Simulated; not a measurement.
## Stress against strain in SnS

```xyz
2
Lattice="0.0000 2.9000 2.9000 2.9000 0.0000 2.9000 2.9000 2.9000 0.0000" Properties=species:S:1:pos:R:3 pbc="T T T"
Sn    2.9000    2.9000    2.9000
S     0.0000    0.0000    0.0000
```

Atoms are numbered in the order listed.

The cell is COD entry 1537798, as deposited and not checked against the literature; nothing was relaxed.

No spin–orbit coupling, which matters for the heavy atoms here.

Theory: DFT, PBEsol, all-electron LAPW, scalar-relativistic.

Settings: a Γ-centred 9×9×9 k mesh, Fermi–Dirac smearing of 0.03 eV, basis error target 0.5 meV/atom, no spin polarisation.

The strain is applied along the Cartesian axes of the cell as listed (the other components stay zero). Fractional coordinates are held (clamped ions).

σ is the change of stress from the unstrained cell, whose pressure is -1.68 GPa (positive in compression); in σ tension is positive, so slopes are stress–strain coefficients at that pressure.

Only quantities that a quadratic follows smoothly over the whole series are listed; rougher ones are left out.

| εxx = εyy | σzz (GPa) | σxx (GPa) |
| --- | --- | --- |
| -0.0300 | -0.88 | -5.44 |
| -0.0200 | -0.58 | -3.40 |
| 0.0000 | 0.00 | 0.00 |
| 0.0100 | 0.28 | 1.39 |
| 0.0200 | 0.55 | 2.61 |
| 0.0300 | 0.82 | 3.66 |

Q: Fit the series and read off the stiffness at zero strain.

A: Least-squares fits y = p0 + p1 x + p2 x² to the rows give σzz (GPa): p1 = 28.3, p2 = -33; σxx (GPa): p1 = 151, p2 = -980. So 2 C12 = 28 GPa and C11 + C12 = 151 GPa.

Q: One run, at εxx = εyy = -0.0100, is withheld. Predict its row.

A: The fits give -0.29, -1.62; the run gave -0.28, -1.59.

Time and hardware: 7 timed runs behind this (inputs of 2 atoms) took 15 to 24 s of wall time each (median 22 s), on one thread of Arm Neoverse V1 or Intel Xeon Platinum 8175M (Skylake/Cascade Lake). Launch command: `dft run input.yaml --threads 1 --pin off --max-ram 3072MiB --backend cpu --events-out ev --progress --plain --runs-dir out`. The hosts were shared with other jobs. The program was a development build.
